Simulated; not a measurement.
Bands of YRh

```yaml
crystal:
  lattice:
    - [3.41785, 0.00000, 0.00000]
    - [0.00000, 3.41785, 0.00000]
    - [0.00000, 0.00000, 3.41785]
  atoms:
    - { symbol: Y, position: [0.50000, 0.50000, 0.50000] }
    - { symbol: Rh, position: [0.00000, 0.00000, 0.00000] }
```

Atom numbers follow the list: Y1, Rh2.

The conventional cell has a = 3.418 Å, b = 3.418 Å, c = 3.418 Å, α = 90.00°, β = 90.00°, γ = 90.00°. Y (atom 1) has 8 Rh at 2.96 Å as nearest neighbours. Around Rh (atom 2) lie 8 Y at 2.96 Å.

The cell is the one relaxed in the Materials Project (mp-191), not relaxed further here; entries there can be hypothetical.

All numbers below come from DFT, r2SCAN, all-electron LAPW, scalar-relativistic.

Numerical set-up: a Γ-centred 12×12×12 k mesh, Fermi–Dirac smearing of 0.08 eV, basis error target 1 meV/atom, no spin polarisation.

Points in fractions of the reciprocal vectors of this cell: Γ (0, 0, 0), X (0, 0.5, 0), M (0.5, 0.5, 0), R (0.5, 0.5, 0.5). The path joins them by straight lines in the order Γ–X–M–Γ–R–X–R–M; legs that retrace an earlier one aren't tabulated. Energies are in eV from the Fermi level.

Question: Is there a gap?

Answer: none: bands cross the Fermi level, a metal.

Question: List the levels between -20 and 2.5 eV at the symmetry points.

Answer: 
Γ: -6.10, -4.01 (×2), -1.79 (×3), 2.47 (×2)
X: -3.27, -3.01, -2.45, -1.97 (×2), -1.47, 0.44, 0.63
M: -4.24, -3.89, -2.77 (×2), -0.66, 0.31, 1.77 (×2)
R: -2.61 (×3), -1.03 (×3), -0.62 (×2)

The run behind this (2 atoms in its input) needed 33 s of wall time on one thread (processor not recorded). The program was a development build.
